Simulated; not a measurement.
Input, command and steps of a relaxation.

```yaml
crystal:
  lattice:
    - [7.4350468958, 0.0, 0.0]
    - [-3.7175234479, 6.43893949, 0.0]
    - [0.0, 0.0, 5.1022158829]
  atoms:
    - { symbol: Ti, position: [0.3333333333, 0.6666666667, 0.0] }
    - { symbol: Ti, position: [0.6666666667, 0.3333333333, 0.5] }
    - { symbol: Ti, position: [0.6666666667, 0.3333333333, 0.0] }
    - { symbol: Ti, position: [0.3333333333, 0.6666666667, 0.5] }
    - { symbol: Ti, position: [0.2488486534, 0.0, 0.25] }
    - { symbol: Ti, position: [0.2488486534, 0.2488486534, 0.75] }
    - { symbol: Ti, position: [0.0, 0.2488486534, 0.25] }
    - { symbol: Ti, position: [0.7511513466, 0.0, 0.75] }
    - { symbol: Ti, position: [0.7511513466, 0.7511513466, 0.25] }
    - { symbol: Ti, position: [0.0, 0.7511513466, 0.75] }
    - { symbol: Ge, position: [0.609748292, 0.0, 0.25] }
    - { symbol: Ge, position: [0.609748292, 0.609748292, 0.75] }
    - { symbol: Ge, position: [0.0, 0.609748292, 0.25] }
    - { symbol: Ge, position: [0.390251708, 0.0, 0.75] }
    - { symbol: Ge, position: [0.390251708, 0.390251708, 0.25] }
    - { symbol: Ge, position: [0.0, 0.390251708, 0.75] }
basis:
  ecutwfc: 420
kpoints:
  mp_grid: { grid: [6, 6, 8] }
hamiltonian:
  xc: pbe
scf:
  occupations: { method: gaussian, width: 0.1 }
output:
  forces: true
  stress: true
  eigenvalues: true
relax:
  adjacent_minimum: "off"
  f_tol: 0.01
  max_steps: 30
  cell: { stress_tol: 0.1, fix: [volume] }
```

```bash
dft run input.yaml --threads 4 --pin off --max-ram 10240MiB --backend cpu --events-out ev --progress --plain --runs-dir out
```

Level of theory: DFT PBE, scalar-relativistic, plane waves, PAW.

The volume is held at 0.94 times that of the relaxed cell.

Of 5 frames 4 are shown, positions in Å and forces in eV/Å; the SCF threshold varies from step to step. Steps run on the plane waves of an earlier cell, with a Pulay correction in the pressure. The basis is chosen afresh for the last frame, the zero of the energies, and at times for earlier ones too; energy and pressure step there, also at an unchanged geometry.

```xyz
16
Lattice="7.4350 0.0000 0.0000 -3.7175 6.4389 0.0000 0.0000 0.0000 5.1022" Properties=species:S:1:pos:R:3:forces:R:3 pbc="T T T" step=1 free_energy_over_end_meV_per_atom=0.27 pressure_GPa=9.31
Ti    0.0000    4.2926    0.0000    0.0000    0.0000    0.0000
Ti    3.7175    2.1463    2.5511    0.0000    0.0000    0.0000
Ti    3.7175    2.1463    0.0000    0.0000    0.0000    0.0000
Ti    0.0000    4.2926    2.5511    0.0000    0.0000    0.0000
Ti    1.8502    0.0000    1.2756   -0.0823    0.0000    0.0000
Ti    0.9251    1.6023    3.8267   -0.0411   -0.0713    0.0000
Ti   -0.9251    1.6023    1.2756    0.0411   -0.0713    0.0000
Ti    5.5848    0.0000    3.8267    0.0823    0.0000    0.0000
Ti    2.7924    4.8366    1.2756    0.0411    0.0713    0.0000
Ti   -2.7924    4.8366    3.8267   -0.0411    0.0713    0.0000
Ge    4.5335    0.0000    1.2756   -0.0237    0.0000    0.0000
Ge    2.2668    3.9261    3.8267   -0.0119   -0.0205    0.0000
Ge   -2.2668    3.9261    1.2756    0.0119   -0.0205    0.0000
Ge    2.9015    0.0000    3.8267    0.0237    0.0000    0.0000
Ge    1.4508    2.5128    1.2756    0.0119    0.0205    0.0000
Ge   -1.4508    2.5128    3.8267   -0.0119    0.0205    0.0000
16
Lattice="7.4439 0.0000 0.0000 -3.7219 6.4466 0.0000 0.0000 0.0000 5.0901" Properties=species:S:1:pos:R:3:forces:R:3 pbc="T T T" step=2 free_energy_over_end_meV_per_atom=0.09 pressure_GPa=9.06
Ti    0.0000    4.2977    0.0000    0.0000    0.0000    0.0000
Ti    3.7219    2.1489    2.5451    0.0000    0.0000    0.0000
Ti    3.7219    2.1489    0.0000    0.0000    0.0000    0.0000
Ti    0.0000    4.2977    2.5451    0.0000    0.0000    0.0000
Ti    1.8336    0.0000    1.2725    0.0662    0.0000    0.0000
Ti    0.9168    1.5879    3.8176    0.0331    0.0573    0.0000
Ti   -0.9168    1.5879    1.2725   -0.0331    0.0573    0.0000
Ti    5.6103    0.0000    3.8176   -0.0662    0.0000    0.0000
Ti    2.8052    4.8587    1.2725   -0.0331   -0.0573    0.0000
Ti   -2.8052    4.8587    3.8176    0.0331   -0.0573    0.0000
Ge    4.5340    0.0000    1.2725   -0.0370    0.0000    0.0000
Ge    2.2670    3.9266    3.8176   -0.0185   -0.0320    0.0000
Ge   -2.2670    3.9266    1.2725    0.0185   -0.0320    0.0000
Ge    2.9099    0.0000    3.8176    0.0370    0.0000    0.0000
Ge    1.4549    2.5200    1.2725    0.0185    0.0320    0.0000
Ge   -1.4549    2.5200    3.8176   -0.0185    0.0320    0.0000
16
Lattice="7.4421 0.0000 0.0000 -3.7211 6.4451 0.0000 0.0000 0.0000 5.0925" Properties=species:S:1:pos:R:3:forces:R:3 pbc="T T T" step=3 free_energy_over_end_meV_per_atom=0.00 pressure_GPa=9.14
Ti    0.0000    4.2967    0.0000    0.0000    0.0000    0.0000
Ti    3.7211    2.1484    2.5462    0.0000    0.0000    0.0000
Ti    3.7211    2.1484    0.0000    0.0000    0.0000    0.0000
Ti    0.0000    4.2967    2.5462    0.0000    0.0000    0.0000
Ti    1.8401    0.0000    1.2731    0.0040    0.0000    0.0000
Ti    0.9201    1.5936    3.8194    0.0020    0.0035    0.0000
Ti   -0.9201    1.5936    1.2731   -0.0020    0.0035    0.0000
Ti    5.6020    0.0000    3.8194   -0.0040    0.0000    0.0000
Ti    2.8010    4.8515    1.2731   -0.0020   -0.0035    0.0000
Ti   -2.8010    4.8515    3.8194    0.0020   -0.0035    0.0000
Ge    4.5334    0.0000    1.2731   -0.0146    0.0000    0.0000
Ge    2.2667    3.9261    3.8194   -0.0073   -0.0127    0.0000
Ge   -2.2667    3.9261    1.2731    0.0073   -0.0127    0.0000
Ge    2.9087    0.0000    3.8194    0.0146    0.0000    0.0000
Ge    1.4544    2.5190    1.2731    0.0073    0.0127    0.0000
Ge   -1.4544    2.5190    3.8194   -0.0073    0.0127    0.0000
16
Lattice="7.4421 0.0000 0.0000 -3.7211 6.4451 0.0000 0.0000 0.0000 5.0925" Properties=species:S:1:pos:R:3:forces:R:3 pbc="T T T" step=5 free_energy_over_end_meV_per_atom=0.00 pressure_GPa=9.14
Ti    0.0000    4.2967    0.0000    0.0000    0.0000    0.0000
Ti    3.7211    2.1484    2.5463    0.0000    0.0000    0.0000
Ti    3.7211    2.1484    0.0000    0.0000    0.0000    0.0000
Ti    0.0000    4.2967    2.5463    0.0000    0.0000    0.0000
Ti    1.8402    0.0000    1.2731    0.0003    0.0000    0.0000
Ti    0.9201    1.5937    3.8194    0.0002    0.0003    0.0000
Ti   -0.9201    1.5937    1.2731   -0.0002    0.0003    0.0000
Ti    5.6019    0.0000    3.8194   -0.0003    0.0000    0.0000
Ti    2.8009    4.8514    1.2731   -0.0002   -0.0003    0.0000
Ti   -2.8009    4.8514    3.8194    0.0002   -0.0003    0.0000
Ge    4.5328    0.0000    1.2731   -0.0064    0.0000    0.0000
Ge    2.2664    3.9255    3.8194   -0.0032   -0.0055    0.0000
Ge   -2.2664    3.9255    1.2731    0.0032   -0.0055    0.0000
Ge    2.9093    0.0000    3.8194    0.0064    0.0000    0.0000
Ge    1.4547    2.5196    1.2731    0.0032    0.0055    0.0000
Ge   -1.4547    2.5196    3.8194   -0.0032    0.0055    0.0000
```

The run took 2.4 min on 4 threads of Intel(R) Xeon(R) Processor @ 2.70GHz, on a shared host, peak memory 1.5 GiB.